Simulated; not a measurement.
TiOs: enthalpy against pressure

TiOs, Pm-3m, a = 3.062 Å. The structure is a COD entry; whether it is the stable form wasn't checked. The program: PBEsol, PAW, 420 eV, Γ-centred 14×14×14 mesh on 2 atoms, Gaussian smearing 0.10 eV; no spin polarisation. Cell and atoms are relaxed at each pressure, and no other structure is tried, so the rows at high pressure may lie past a change of phase. y is the enthalpy over the state at zero pressure; there V0 = 14.355 Å³/atom. The pressures are the targets, met within 0.01 GPa.

```
P (GPa) y (eV/atom)
   -3.0      -0.2704
    0.0       0.0000
    3.0       0.2673
    8.0       0.7066
   15.0            ?
   30.0       2.5603
   60.0       4.9247
```

Fit y = c1 P + c2 P² + c3 P³ to the other rows, say what c1 and c2 mean, and predict the missing value.

Least squares on the rows shown. y = 0.089568 P − 0.00015690 P² + 5.3442×10⁻⁷ P³. Since dH/dP = V, c1 is V0: 0.089568 eV/GPa × 160.2 = 14.349 Å³ against 14.355; c2 = −V0/(2B0) gives B0 = 285 GPa, where a Birch–Murnaghan fit to the volumes of the same runs (not shown) gives 267 GPa: a cubic over this range folds the higher terms into c2. At P = 15.0 the fit asked for gives 1.3100 eV/atom. The run gave 1.3096 eV/atom, so the fit is 0.0004 eV/atom too high, a small miss on the scale of the series.

Spin–orbit coupling is left out, which can shift energies with elements as heavy as these.

Timing: 7 of the runs behind this (inputs of 2 atoms) took 13 to 21 s of wall time each (median 16 s), on one thread of Arm Neoverse V1 or Intel Xeon Platinum 8259CL (Skylake/Cascade Lake). For example: PBEsol cell relaxation, 20 s. Launch command: `dft run input.yaml --threads 1 --pin off --max-ram 2560MiB --backend cpu --events-out ev --progress --plain --runs-dir out`. The hosts were shared, and the program was a development build.
